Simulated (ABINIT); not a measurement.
Crystal: AlAs.

```
CELL_PARAMETERS angstrom
0.00000 2.83040 2.83040
2.83040 0.00000 2.83040
2.83040 2.83040 0.00000
ATOMIC_POSITIONS crystal
As 0.75000 0.75000 0.75000
Al 0.00000 0.00000 0.00000
```

Base run:

| Quantity | Value |
| --- | --- |
| Program | ABINIT 10.8.3 (patched build) |
| Functional | LDA |
| Potentials or basis | PseudoDojo NC SR LDA v0.4.1 standard |
| Cutoff | 925 eV |
| k mesh | 6 × 6 × 6 |
| Occupations | fermi-dirac, width 0.05 eV |
| Spin | no spin polarisation |

Its results: band gap on the k mesh 1.35 eV, indirect (least direct gap 1.83 eV).

**Question.** The run is repeated on the same cell with these changes: functional from LDA to PBE; potentials or basis from PseudoDojo NC SR LDA v0.4.1 standard to PseudoDojo NC SR PBE v0.4.1 standard; cutoff from 925 eV to 1034 eV. What comes out?

**Answer.** Band gap on the k mesh 1.44 eV, indirect (least direct gap 2.04 eV).

A k mesh can miss the band edges.

Wall-clock times with 2 atoms in the input: PBE single point, 19 s on one thread of Intel Xeon 6975P-C (Granite Rapids); LDA single point, 20 s on one thread of Arm Neoverse V2. The times give a sense of scale, and aren't a controlled comparison. The hosts were shared, so the times are rough.
